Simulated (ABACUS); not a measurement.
# SrFeO3 (Pm-3m) in ABACUS: equation of state

Aim: energy against volume of SrFeO3 in PBE, for its equilibrium volume and stiffness.

Everything below comes from runs of ABACUS 3.10.1. Logs are shortened: lines on timing, memory, paths and dates and some standing lists are left out, and cuts for length are marked.

## 1. The structure

The structure is cubic, space group Pm-3m (No. 221). Conventional cell: a = 3.829 Å, b = 3.829 Å, c = 3.829 Å, α = 90.00°, β = 90.00°, γ = 90.00°. Around Sr (site symmetry m-3m) lie 12 O at 2.71 Å. Around Fe (site symmetry m-3m) lie 6 O at 1.91 Å. O (site symmetry 4/mmm) has 2 Fe at 1.91 Å as nearest neighbours.

The cell is a database's computed one.

## 2. Equation of state, PBE, collinear spin, ferromagnetic start, 10.55 Å³/atom (volume scaled by 0.94)

INPUT reads:

```
INPUT_PARAMETERS
suffix              SrFeO3
calculation         scf
basis_type          pw
pseudo_dir          ./
symmetry            1
dft_functional      pbe
ecutwfc             90
pseudo_rcut         10
nspin               2
nbands              29
ks_solver           dav
smearing_method     fd
smearing_sigma      0.00367493
scf_thr             1e-08
scf_nmax            100
mixing_type         broyden
mixing_beta         0.4
cal_force           1
cal_stress          1
kpar                4
```

STRU reads:

```
ATOMIC_SPECIES
Sr 87.6200 Sr.upf
Fe 55.8450 Fe.upf
O 15.9990 O.upf

LATTICE_CONSTANT
1.8897261246

LATTICE_VECTORS
3.7506528048 0.0000000000 0.0000000000
0.0000000000 3.7506528048 0.0000000000
0.0000000000 0.0000000000 3.7506528048

ATOMIC_POSITIONS
Direct

Sr
0.0
1
0.0000000000 0.0000000000 0.0000000000 1 1 1 mag 0

Fe
0.0
1
0.5000000000 0.5000000000 0.5000000000 1 1 1 mag 3

O
0.0
3
0.5000000000 0.5000000000 0.0000000000 1 1 1 mag 0
0.5000000000 0.0000000000 0.5000000000 1 1 1 mag 0
0.0000000000 0.5000000000 0.5000000000 1 1 1 mag 0
```

KPT reads:

```
K_POINTS
0
Gamma
7 7 7 0 0 0
```

Potentials or basis: PseudoDojo NC SR 0.4.1 PBE standard, plane waves.

The run is started by

```bash
$ OMP_NUM_THREADS=1 mpirun -np 4 abacus > log
```

running log:

```text
ABACUS v3.10.1

               Atomic-orbital Based Ab-initio Computation at UStc

 ------------------------------------------------------------------------------------

 READING GENERAL INFORMATION
                           global_out_dir = OUT.SrFeO3/
                           global_in_card = INPUT
                               pseudo_dir = ./
                              orbital_dir =
                                    DSIZE = 4
                                    GSIZE = 1

 READING UNITCELL INFORMATION
                                    ntype = 3
                  lattice constant (Bohr) = 1.88973
              lattice constant (Angstrom) = 1

 READING ATOM TYPE 1
                               atom label = Sr
                      L=0, number of zeta = 1
                      L=1, number of zeta = 1
                      L=2, number of zeta = 1
             number of atom for this type = 1
               magnetization of element 1 = 0

 READING ATOM TYPE 2
                               atom label = Fe
                      L=0, number of zeta = 1
                      L=1, number of zeta = 1
                      L=2, number of zeta = 1
             number of atom for this type = 1
               magnetization of element 2 = 3

 READING ATOM TYPE 3
                               atom label = O
                      L=0, number of zeta = 1
                      L=1, number of zeta = 1
                      L=2, number of zeta = 1
             number of atom for this type = 3
               magnetization of element 3 = 0

                        TOTAL ATOM NUMBER = 5
DIRECT COORDINATES
    atom                   x                   y                   z     mag                  vx                  vy                  vz
taud_Sr1            0.0000000000        0.0000000000        0.0000000000  0.0000        0.0000000000        0.0000000000        0.0000000000
taud_Fe1            0.5000000000        0.5000000000        0.5000000000  3.0000        0.0000000000        0.0000000000        0.0000000000
taud_O1            0.5000000000        0.5000000000        0.0000000000  0.0000        0.0000000000        0.0000000000        0.0000000000
taud_O2            0.5000000000        0.0000000000        0.5000000000  0.0000        0.0000000000        0.0000000000        0.0000000000
taud_O3            0.0000000000        0.5000000000        0.5000000000  0.0000        0.0000000000        0.0000000000        0.0000000000

                          Volume (Bohr^3) = 356.055
                             Volume (A^3) = 52.7619

 Lattice vectors: (Cartesian coordinate: in unit of a_0)
             +3.75065                  +0                  +0
                   +0            +3.75065                  +0
                   +0                  +0            +3.75065
 Reciprocal vectors: (Cartesian coordinate: in unit of 2 pi/a_0)
             +0.26662                  -0                  +0
                   -0            +0.26662                  -0
                   +0                  -0            +0.26662
 The esolver type has been set to : ksdft_pw

                PAO radial cut off (Bohr) = 10

 Read in pseudopotential file is Sr.upf
                     pseudopotential type = NC
          exchange-correlation functional = PBE
                 nonlocal core correction = 1
                        valence electrons = 10
                                     lmax = 2
                           number of zeta = 3
                     number of projectors = 6
                           L of projector = 0
[... 5 lines left out ...]
                PAO radial cut off (Bohr) = 10

 Read in pseudopotential file is Fe.upf
                     pseudopotential type = NC
          exchange-correlation functional = PBE
                 nonlocal core correction = 1
                        valence electrons = 16
                                     lmax = 2
                           number of zeta = 4
                     number of projectors = 6
                           L of projector = 0
[... 5 lines left out ...]
                PAO radial cut off (Bohr) = 10

 Read in pseudopotential file is O.upf
                     pseudopotential type = NC
          exchange-correlation functional = PBE
                 nonlocal core correction = 1
                        valence electrons = 6
                                     lmax = 2
                           number of zeta = 2
                     number of projectors = 5
                           L of projector = 0
                           L of projector = 0
                           L of projector = 1
                           L of projector = 1
                           L of projector = 2
     initial pseudo atomic orbital number = 27
 The readin total magnetization is 3

 SETUP THE ELECTRONS NUMBER
            electron number of element Sr = 10
      total electron number of element Sr = 10
            electron number of element Fe = 16
      total electron number of element Fe = 16
             electron number of element O = 6
       total electron number of element O = 18
            AUTOSET number of electrons:  = 44
                           occupied bands = 22
                                   NBANDS = 29
                                   NLOCAL = 45

%%%%%%%%%%%%%%%%%%%%%%%%%%%%%%%%%%%%%%%%%%%%%%%%%%%%%%%%%%%%%%%%%%%%%%%%%%%%%%%%%%%%%%%%%%%%%%%%%%%%%%%%%%
 Warning: the number of valence electrons in pseudopotential > 2 for Sr: [Kr] 5s2
 Warning: the number of valence electrons in pseudopotential > 8 for Fe: [Ar] 3d6 4s2
 Pseudopotentials with additional electrons can yield (more) accurate outcomes, but may be less efficient.
 If you're confident that your chosen pseudopotential is appropriate, you can safely ignore this warning.
[... 35 lines left out ...]
                   +0            +3.75065                  +0
                   +0                  +0            +3.75065
                       right hand lattice = 1
                                   NORM_A = 3.75065
                                   NORM_B = 3.75065
                                   NORM_C = 3.75065
                           ALPHA (DEGREE) = 90
                           BETA  (DEGREE) = 90
                           GAMMA (DEGREE) = 90

 The lattice vectors have been changed (STRU_SIMPLE.cif)

(for optimal symmetric configuration:)
                             BRAVAIS TYPE = 1
                     BRAVAIS LATTICE NAME = 01. Cubic P (simple)
                                    ibrav = 1
                                    IBRAV = 1
                                  BRAVAIS = SIMPLE CUBIC
                       LATTICE CONSTANT A = 3.75065
Original cell was already a primitive cell.
                        ROTATION MATRICES = 48
              PURE POINT GROUP OPERATIONS = 48
                   SPACE GROUP OPERATIONS = 48
                              POINT GROUP = O_h
               POINT GROUP IN SPACE GROUP = O_h

 SETUP K-POINTS
                                    nspin = 2
                   Input type of k points = Monkhorst-Pack(Gamma)
                                   nkstot = 343
                       right hand lattice = 1
(for reciprocal lattice: )
                             BRAVAIS TYPE = 1
                     BRAVAIS LATTICE NAME = 01. Cubic P (simple)
                                    ibrav = 1
                       right hand lattice = 1
(for k-lattice: )
                             BRAVAIS TYPE = 1
                     BRAVAIS LATTICE NAME = 01. Cubic P (simple)
                                    ibrav = 1
                       right hand lattice = 1
                        ROTATION MATRICES = 48
                               nkstot_ibz = 20
K-POINTS REDUCTION ACCORDING TO SYMMETRY
     IBZ    DIRECT_X    DIRECT_Y    DIRECT_Z  WEIGHT  ibz2bz
       1  0.00000000  0.00000000  0.00000000  0.0029       0
       2  0.14285714  0.00000000  0.00000000  0.0175       1
       3  0.28571429  0.00000000  0.00000000  0.0175       2
       4  0.42857143  0.00000000  0.00000000  0.0175       3
       5  0.14285714  0.14285714  0.00000000  0.0350       8
       6  0.28571429  0.14285714  0.00000000  0.0700       9
[... 12 lines left out ...]
      19  0.42857143  0.28571429  0.42857143  0.0700     122
      20  0.42857143  0.42857143  0.42857143  0.0233     171

                               nkstot now = 20
[... K-POINTS DIRECT COORDINATES: 20 rows ...]

           k-point number in this process = 5
       minimum distributed K point number = 5
[... stars of the k points ...]
                             nks(nspin=2) = 10
                          nkstot(nspin=2) = 40

[... K-POINTS CARTESIAN COORDINATES: 10 rows ...]

[... K-POINTS DIRECT COORDINATES: 10 rows ...]

 SETUP PLANE WAVES FOR WAVE FUNCTIONS
     energy cutoff for wavefunc (unit:Ry) = 90
              fft grid for wave functions = [ 45, 45, 45 ]
                    number of plane waves = 5743
                         number of sticks = 385

 PARALLEL PW FOR WAVE FUNCTIONS
     PROC   COLUMNS(POT)             PW
        1            385           5743
 --------------- sum -------------------
        1            385           5743

 SETUP NONLOCAL PSEUDOPOTENTIALS IN PLANE WAVE BASIS
 Sr non-local projectors:
 projector 1 L=0
 projector 2 L=0
 projector 3 L=1
 projector 4 L=1
 projector 5 L=2
 projector 6 L=2
 Fe non-local projectors:
 projector 1 L=0
 projector 2 L=0
 projector 3 L=1
 projector 4 L=1
 projector 5 L=2
 projector 6 L=2
 O non-local projectors:
 projector 1 L=0
 projector 2 L=0
 projector 3 L=1
 projector 4 L=1
 projector 5 L=2
      TOTAL NUMBER OF NONLOCAL PROJECTORS = 75

 Init Non-Local PseudoPotential table :
 Init Non-Local-Pseudopotential done.

                                     npwx = 5147

 Make real space PAO into reciprocal space.
       max mesh points in Pseudopotential = 1001
     dq(describe PAO in reciprocal space) = 0.01
                                    max q = 1143

 number of pseudo atomic orbitals for Sr is 3
WARNING: norm of atomic wavefunction # 3 of atomic type Sr is 0.997913, renormalized

 number of pseudo atomic orbitals for Fe is 4
WARNING: norm of atomic wavefunction # 4 of atomic type Fe is 0.999905, renormalized

 number of pseudo atomic orbitals for O is 2

 -------------------------------------------
 SELF-CONSISTENT
 -------------------------------------------
                                 init_chg = atomic

 PW ALGORITHM --------------- ION=   1  ELEC=   1--------------------------------

          total magnetism (Bohr mag/cell) = 3.47983
       absolute magnetism (Bohr mag/cell) = 3.52106
                        nelec for spin up = 23.7399
                      nelec for spin down = 20.2601
[... 177 lines left out ...]
 Density error is 6.38691468056e-09
                          Error Threshold = 1.06623834535e-10
----------------------------------------------------------
     Energy           Rydberg                 eV
----------------------------------------------------------
 E_KohnSham     -418.6189901339      -5695.6035568263
 E_KS(sigma->0) -418.6185130016      -5695.5970651094
 E_Harris       -418.6194456492      -5695.6097544299
 E_band         -22.7215054204       -309.1419408556
 E_one_elec     -181.4920940252      -2469.3266206950
 E_Hartree      117.5866656012       1599.8486609964
 E_xc           -77.6251002392       -1056.1436710740
 E_Ewald        -277.0875072062      -3769.9689426199
 E_entropy(-TS) -0.0009542644        -0.0129834337
 E_descf        0.0000000000         0.0000000000
 E_exx          0.0000000000         0.0000000000
 E_Fermi        0.8995739373         12.2393313201
----------------------------------------------------------

 charge density convergence is achieved
 final etot is -5695.6035568 eV
 EFERMI = 12.23933132 eV

 STATE ENERGY(eV) AND OCCUPATIONS    NSPIN == 2
SPIN UP :
 1/5 kpoint (Cartesian) = 0.0000 0.0000 0.0000 (5137 pws)
       1       -77.9399     0.00291545
       2       -44.0446     0.00291545
       3       -44.0446     0.00291545
       4       -44.0446     0.00291545
       5       -20.7184     0.00291545
       6       -7.03255     0.00291545
[... 145 lines left out ...]
      28        19.7018    5.31826e-67
      29        20.4210    3.00948e-73

SPIN DOWN :
 1/5 kpoint (Cartesian) = 0.0000 0.0000 0.0000 (5137 pws)
       1       -74.8779     0.00291545
       2       -40.8547     0.00291545
       3       -40.8547     0.00291545
       4       -40.8547     0.00291545
       5       -20.7076     0.00291545
       6       -6.78657     0.00291545
[... 21 lines left out ...]
      28        19.0585    1.71367e-62
      29        20.2442    8.62216e-73

[... levels at 4 further k points ...]

------------------------------------------------------------------------------------------
 TOTAL-FORCE (eV/Angstrom)
------------------------------------------------------------------------------------------
                       Sr1         0.0000000000         0.0000000000         0.0000000000
                       Fe1         0.0000000000         0.0000000000         0.0000000000
                        O1         0.0000000000         0.0000000000         0.0000000000
                        O2         0.0000000000         0.0000000000         0.0000000000
                        O3         0.0000000000         0.0000000000         0.0000000000
------------------------------------------------------------------------------------------

----------------------------------------------------------------
 TOTAL-STRESS (KBAR)
----------------------------------------------------------------
       120.9285309047        -0.0000000000         0.0000000000
        -0.0000000000       120.9285309047         0.0000000000
         0.0000000000         0.0000000000       120.9285309047
----------------------------------------------------------------
 TOTAL-PRESSURE: 120.928531 KBAR

 --------------------------------------------
 !FINAL_ETOT_IS -5695.6035568262932429 eV
 --------------------------------------------
```

It took 13 s on 4 MPI ranks of AMD EPYC 9R45 (Zen 5), shared host; peak memory 0.64 GiB.

What came out:

| Quantity | Value |
| --- | --- |
| Free energy | -5695.6036 eV |
| Pressure | 12.1 GPa |
| Band gap on the k mesh | none (metal or under the smearing width) |
| Net moment | 3.27 μB per cell |
| Absolute moment | 3.38 μB per cell |

Caveat: a cell with one magnetic atom can't hold antiferromagnetic order, which such compounds often take; semilocal functionals often make such compounds metallic where correlation or magnetic order opens a gap, which also shifts bond lengths.

## 3. Equation of state, PBE, collinear spin, ferromagnetic start, 10.78 Å³/atom (volume scaled by 0.96)

INPUT is that of step 2.

STRU, as its differences from that of step 2:

```diff
@@ -9,5 +9,5 @@
 LATTICE_VECTORS
-3.7506528048 0.0000000000 0.0000000000
-0.0000000000 3.7506528048 0.0000000000
-0.0000000000 0.0000000000 3.7506528048
+3.7770667230 0.0000000000 0.0000000000
+0.0000000000 3.7770667230 0.0000000000
+0.0000000000 0.0000000000 3.7770667230
```

KPT is that of step 2.

Potentials or basis: PseudoDojo NC SR 0.4.1 PBE standard, plane waves.

The run is started by

```bash
$ OMP_NUM_THREADS=1 mpirun -np 4 abacus > log
```

Run time: 14 s. Hardware: 4 MPI ranks of AMD EPYC 9R45 (Zen 5), shared host; peak memory 0.64 GiB.

Results (log left out):

* Free energy: -5695.6760 eV
* Pressure: 8.8 GPa
* Band gap on the k mesh: none (metal or under the smearing width)
* Net moment: 3.45 μB per cell
* Absolute moment: 3.54 μB per cell

Caveat: a cell with one magnetic atom can't hold antiferromagnetic order, which such compounds often take; semilocal functionals often make such compounds metallic where correlation or magnetic order opens a gap, which also shifts bond lengths.

## 4. Equation of state, PBE, collinear spin, ferromagnetic start, 11.00 Å³/atom (volume scaled by 0.98)

INPUT is that of step 3.

STRU, as its differences from that of step 3:

```diff
@@ -9,5 +9,5 @@
 LATTICE_VECTORS
-3.7770667230 0.0000000000 0.0000000000
-0.0000000000 3.7770667230 0.0000000000
-0.0000000000 0.0000000000 3.7770667230
+3.8031162822 0.0000000000 0.0000000000
+0.0000000000 3.8031162822 0.0000000000
+0.0000000000 0.0000000000 3.8031162822
```

KPT is that of step 3.

The run is started by

```bash
$ OMP_NUM_THREADS=1 mpirun -np 4 abacus > log
```

Run time: 14 s. Hardware: 4 MPI ranks of AMD EPYC 9R45 (Zen 5), shared host; peak memory 0.68 GiB.

Results (log left out):

```
Free energy            : -5695.7309 eV
Pressure               : 6.5 GPa
Band gap on the k mesh : none (metal or under the smearing width)
Net moment             : 3.74 μB per cell
Absolute moment        : 3.79 μB per cell
```

Caveat: a cell with one magnetic atom can't hold antiferromagnetic order, which such compounds often take; semilocal functionals often make such compounds metallic where correlation or magnetic order opens a gap, which also shifts bond lengths.

(Part 1 of 2 ends here.)
